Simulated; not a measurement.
Runs of the program on GaAs. Symmetry: P6_3mc, No. 186, hexagonal system. Conventional cell: a = 3.994 Å, b = 3.994 Å, c = 6.586 Å, α = 90.00°, β = 90.00°, γ = 120.00°. As (site symmetry 3m) has 4 Ga at 2.45 to 2.46 Å as nearest neighbours. Around Ga (site symmetry 3m) lie 4 As at 2.45 to 2.46 Å. Measurements of this composition are mostly on another form, of space group No. 216.

```tsv
task	level	potentials or basis	spin	cell	cutoff (eV)	points for each segment of the path	gap on the mesh (eV)	pressure (GPa)	V0 of scaled cells (Å³/atom)	B0 (GPa)	largest force (eV/Å)
equation of state	revPBE+D3(BJ)	built-in PAW	off	as given	420	-	-	-	(b)	70	-
equation of state	PBEsol	PseudoDojo PBEsol	off	as given	1143	-	-	-	22.67	69	-
relaxation of cell and atoms	PBE+D3(BJ)	built-in PAW	off	relaxed	420	-	0.43	0.0	-	-	-
band structure	PBEsol	built-in PAW	SOC, no magnetisation	as given	420	14	0.29	-0.3	-	-	0.01
equation of state	r2SCAN+D4	built-in PAW	off	as given	500	-	-	-	22.46	75	-
band structure	BPBE	built-in PAW	off	as given	420	14	0.45	2.6	-	-	0.01
equation of state	PBE	built-in PAW polarizable	off	as given	420	-	-	-	(a)	60	-
```

Alike in all rows: k mesh 8 × 8 × 4; smearing fermi-dirac 0.05 eV.

**Question.** Fill in the values left out.

**Answer.** (a) 23.70; (b) 22.55.

Caveats: the cell was scaled at fixed shape and fractional positions, which overstates the stiffness of a crystal with free parameters, most of all of layers and chains (some runs); the PAW data sets come from PBE, with cores solved anew for the run's functional, which leaves a small shift of forces and pressure (some runs); the potentials were made for another functional, which shifts forces and pressure (some runs); the plane-wave basis is chosen anew once the cell has moved, so the energies of steps on either side of that aren't comparable (some runs); the PAW data sets were made with another functional, which shifts forces and pressure a little (some runs).

A k mesh can miss the band edges, and rows without SOC leave out spin-orbit coupling on As, Ga.

Wall time of the runs with 4 atoms in the input: PBE+D3(BJ) cell relaxation, 7.3 s; BPBE band structure, 10 s; PBE equation of state, 16 s; revPBE+D3(BJ) equation of state, 20 s; r2SCAN+D4 equation of state, 38 s; PBEsol band structure with spin-orbit coupling, 41 s; PBEsol equation of state, 56 s. They ran on 2 threads of Intel Xeon 6975P-C (Granite Rapids). Each time covers all that its run computed. The hosts were shared with other jobs. The program was a development build.
